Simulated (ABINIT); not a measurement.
Runs of ABINIT 10.8.3 (patched build) on HgS. The structure is cubic, space group Fm-3m (No. 225). Conventional cell: a = 5.582 Å, b = 5.582 Å, c = 5.582 Å, α = 90.00°, β = 90.00°, γ = 90.00°. Hg (site symmetry m-3m) is surrounded by 6 S at 2.79 Å. S (site symmetry m-3m) is surrounded by 6 Hg at 2.79 Å. Measurements of this composition are mostly on another form, of space group No. 152.

| task | level | potentials or basis | spin | k mesh | cutoff (eV) | smearing | fine-grid cutoff | most SCF steps | thinning of the exchange mesh (fockdownsampling) | mesh quality | gap on the mesh (eV) | pressure (GPa) |
| --- | --- | --- | --- | --- | --- | --- | --- | --- | --- | --- | --- | --- |
| band structure | rPW86PBE | JTH PAW PBE v2.0 | SOC, no magnetisation | 8 × 8 × 8 | 544 | fermi-dirac 0.05 eV | 1088.46 eV | - | - | not flagged | none | 3.7 |
| single point | HSE06 | PseudoDojo NC SR PBE v0.4.1 standard | off | 6 × 6 × 6 | 789 | fixed | - | 60 | 2 × 2 × 2 | coarse | none | - |
| band structure | LDA-PZ | JTH PAW LDA v2.0 | SOC, no magnetisation | 8 × 8 × 8 | 544 | fermi-dirac 0.05 eV | 1088.46 eV | - | - | not flagged | none | -7.6 |
| band structure | PBEsol | JTH PAW PBE v2.0 | off | 8 × 8 × 8 | 544 | fermi-dirac 0.05 eV | 1088.46 eV | - | - | not flagged | none | -4.8 |
| single point | r2SCAN | JTH PAW PBE v2.0 | off | 3 × 3 × 3 | 653 | fermi-dirac 0.05 eV | 1251.72 eV | - | - | coarse | none | (b) |
| band structure | AM05 | JTH PAW PBE v2.0 | SOC, no magnetisation | 8 × 8 × 8 | 544 | fermi-dirac 0.05 eV | 1088.46 eV | - | - | not flagged | none | -4.8 |
| band structure | PW91 | JTH PAW PBE v2.0 | SOC, no magnetisation | 8 × 8 × 8 | 544 | fermi-dirac 0.05 eV | 1088.46 eV | - | - | not flagged | none | -1.1 |
| band structure | rPW86PBE | JTH PAW PBE v2.0 | off | 8 × 8 × 8 | 544 | fermi-dirac 0.05 eV | 1088.46 eV | - | - | not flagged | none | (a) |

Alike in all rows: cell as given.

Problem. Fill in the values left out.

Solution. (a) 4.2; (b) 0.5.

Caveats: some runs use coarse meshes; the PAW data sets were made with another functional, which shifts forces and pressure a little (some runs); spin-orbit coupling is left out, which moves the levels of the heavy elements (some runs); exact exchange is summed on a coarse mesh, which widens gaps by tenths of an eV (some runs); Libxc's HSE differs a little from that of other programs (some runs); the potentials were made for another functional, which shifts forces and pressure (some runs).

A k mesh can miss the band edges, and rows without SOC leave out spin-orbit coupling on Hg.

A gap of «none» marks a metal or a gap under the smearing width.

The runs don't all hold the same shells in valence.

Runs at the PBE level aren't shown here.

Run times: 8 timed runs behind this (inputs of 2 atoms) needed 28 s to 24 min of wall time each (median 6.2 min), on 1 to 4 threads or MPI ranks of Arm Neoverse V2 or Intel Xeon Platinum 8259CL (Skylake/Cascade Lake). For example: r2SCAN single point, 28 s on one thread; rPW86PBE band structure, 75 s on one thread; rPW86PBE band structure with spin-orbit coupling, 6.1 min on one thread; LDA-PZ band structure with spin-orbit coupling, 6.3 min on one thread; AM05 band structure with spin-orbit coupling, 8.3 min on one thread; HSE06 single point, 24 min on 4 MPI ranks. Launch command of the longest: `mpirun --bind-to none -np 4 abinit run.abi > log 2>&1`. The times give a sense of scale, and aren't a controlled comparison. The hosts were shared with other jobs.
